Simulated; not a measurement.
**SiO2: one atom moved along a line**

These are results of an electronic-structure code, DFT PBEsol, scalar-relativistic, plane waves, PAW, not measurements. Cutoff 420 eV, Γ-centred 6×6×4 k-points, Gaussian smearing of 0.05 eV. No spin polarisation. Energies are free energies at this smearing, counted from the undisturbed cell; pressure is positive in compression.

The starting cell (relaxed at this level; this form isn't the usual structure):

```
Si O
1.0
     5.08022    0.00000    0.00000
    -2.54011    4.39960    0.00000
     0.00000    0.00000    5.55837
Si O
3 6
Direct
  0.00000 0.50000 0.33333
  0.50000 0.50000 0.66667
  0.50000 0.00000 0.00000
  0.58451 0.79225 0.83333
  0.79225 0.58451 0.50000
  0.79225 0.20775 0.16667
  0.41549 0.20775 0.83333
  0.20775 0.41549 0.50000
  0.20775 0.79225 0.16667
```

Atom 4 (O) is moved by x along the Cartesian unit vector (0.707, -0.707, 0.000); the cell and all other atoms stay fixed.

| x (Å) | ΔE (meV/cell) |
| --- | --- |
| -0.2000 | 839.9 |
| -0.1333 | 359.2 |
| -0.0667 | 87.1 |
| 0.0000 | 0.0 |
| 0.0333 | 20.9 |
| 0.0667 | 83.2 |
| 0.1000 | 185.6 |
| 0.1333 | 327.6 |
| 0.1667 | 509.8 |
| 0.2000 | 730.8 |

Problem. Predict the gap on the mesh (eV) at each point.

Solution.
```
  x (Å) gap on the mesh (eV)
-0.2000                  5.45
-0.1333                  5.50
-0.0667                  5.53
 0.0000                  5.55
 0.0333                  5.54
 0.0667                  5.52
 0.1000                  5.50
 0.1333                  5.48
 0.1667                  5.45
 0.2000                  5.41
```

Cost: 10 runs of about 3.1 core-minutes in all, on Intel Xeon (Ice Lake) (shared hosts).